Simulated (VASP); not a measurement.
MgPb2WO6: single point with r2SCAN+rVV10

The system is MgPb2WO6.

```
Pb W Mg O
1.0
     0.00000    4.04257    4.04257
     4.04257    0.00000    4.04257
     4.04257    4.04257    0.00000
Pb W Mg O
2 1 1 6
Direct
  0.25000 0.25000 0.25000
  0.75000 0.75000 0.75000
  0.00000 0.00000 0.00000
  0.50000 0.50000 0.50000
  0.24169 0.75831 0.75831
  0.24169 0.75831 0.24169
  0.75831 0.24169 0.24169
  0.75831 0.75831 0.24169
  0.24169 0.24169 0.75831
  0.75831 0.24169 0.75831
```

The cell comes from a database or a generator and needn't be the stable form of this composition.

```yaml
Program: VASP 6.6.1
Task: single point
Functional: r2SCAN
Dispersion: rVV10
Potentials_or_basis: VASP PAW PBE potentials, release 64 (Pb_d, W_sv, Mg, O)
Cutoff: 520 eV
k_mesh: 6 × 6 × 6
Occupations: gaussian, width 0.05 eV
Spin: no spin polarisation
Further_INCAR_settings: ALGO = Normal; EDIFF = 1.00e-06
```

| Item | Value |
| --- | --- |
| Pressure | -8.4 GPa |
| Largest force | 0.574 eV/Å |
| Band gap on the k mesh | 2.75 eV, indirect (least direct gap 2.85 eV) |

Forces in eV/Å, atoms in the order of the input:
```
Pb   0.000  0.000  0.000
Pb   0.000  0.000  0.000
W    0.000  0.000  0.000
Mg   0.000  0.000  0.000
O    0.574  0.000  0.000
O    0.000 -0.574  0.000
O   -0.574  0.000  0.000
O    0.000  0.000  0.574
O    0.000  0.000 -0.574
O    0.000  0.574  0.000
```

Levels at points of the mesh, in eV from the valence-band top:
```tsv
k point	band 38	band 39	band 40	band 41	band 42	band 43
(0.00, 0.00, 0.00)	-0.09	-0.09	-0.09	2.75	2.75	2.75
(0.50, 0.00, 0.00)	-0.78	-0.64	-0.51	3.16	3.45	3.45
(0.50, 0.50, 0.00)	-0.81	-0.06	0.00	3.20	3.42	4.10
```

Wall time 7.5 min on 1 thread of Intel(R) Xeon(R) 6975P-C (Granite Rapids), on a shared host, peak memory 0.8 GiB.

Caveat: the PAW data sets were made with another functional, which shifts forces and pressure a little; spin-orbit coupling is left out, which as a rule narrows the gap of such compounds by several tenths of an eV. r2SCAN opens gaps a little over a GGA but as a rule still falls short of measured ones.
